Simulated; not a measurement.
The calculation used DFT PBE, scalar-relativistic, plane waves, PAW. Settings: cutoff 420 eV, Γ-centred meshes spaced at most about 0.3 Å⁻¹, and about 0.25 Å⁻¹ or finer for metals (2π included), Gaussian smearing. No spin polarisation in the final relaxations.

Temperature and zero-point effects are left out. Lower structures may exist.

Problem. Which of these relaxed structures of BPt is the lowest in energy?
1.

```
B Pt
1.0
     0.00000    2.26605    2.26605
     2.26605    0.00000    2.26605
     2.26605    2.26605    0.00000
B Pt
1 1
Direct
  0.50000 0.50000 0.50000
  0.00000 0.00000 0.00000
```

2.

```
B Pt
1.0
     3.04135    0.00000    0.00000
     0.00000    3.04135    0.00000
     0.00000    0.00000    2.87586
B Pt
1 1
Direct
  0.50000 0.50000 0.50000
  0.00000 0.00000 0.50000
```

3.

```
B Pt
1.0
     3.22401    0.00000    0.00000
    -1.61201    2.79207    0.00000
     0.00000    0.00000    5.25603
B Pt
2 2
Direct
  0.66667 0.33333 0.75000
  0.33333 0.66667 0.25000
  0.00000 0.00000 0.00000
  0.00000 0.00000 0.50000
```

4.

```
B Pt
1.0
     4.38321    0.00000    0.00000
    -2.19161    3.79598    0.00000
     0.00000    0.00000    3.17226
B Pt
2 2
Direct
  0.00000 0.00000 0.25209
  0.00000 0.00000 0.74791
  0.33333 0.66667 0.50000
  0.66667 0.33333 0.50000
```

Solution. 3. It has the nickel arsenide type, space group P6_3/mmc (No. 194); the next, 1, with the rock salt type, space group Fm-3m (No. 225), lies 247 meV/atom higher. Counting B atoms around Pt (those within 1.25 times the shortest such distance or 1.15 times the sum of covalent radii), the lowest and the next both have Pt 6. Even the lowest lies +0.05 eV/atom against the elements.

These runs have no spin–orbit coupling, which can matter for Pt. A magnetic state wasn't ruled out in cells without spin, among them Fm-3m, P4/mmm. The P6_3/mmc cell at 11.8 Å³/atom was relaxed from a Materials Project cell. Cells relaxed within their symmetry can be saddle points. The part of the Crystallography Open Database at hand lists BPt in space group No. 194; sharing a group (P6_3/mmc) doesn't make a cell the listed structure. Some structure types and database cells were kept out of the candidates from the start, so a known form may be missing.

Run times: 4 of the runs behind this (PBE cell relaxation; inputs of 2 to 4 atoms) took 26 to 70 s of wall time each, on one thread of Intel Xeon Platinum 8259CL (Skylake/Cascade Lake) or Intel Xeon Platinum 8488C (Sapphire Rapids). Launch command of the longest: `dft run input.yaml --threads 1 --pin off --max-ram 2560MiB --backend cpu --events-out ev --progress --plain --runs-dir out`. The hosts were shared, and the program was a development build.
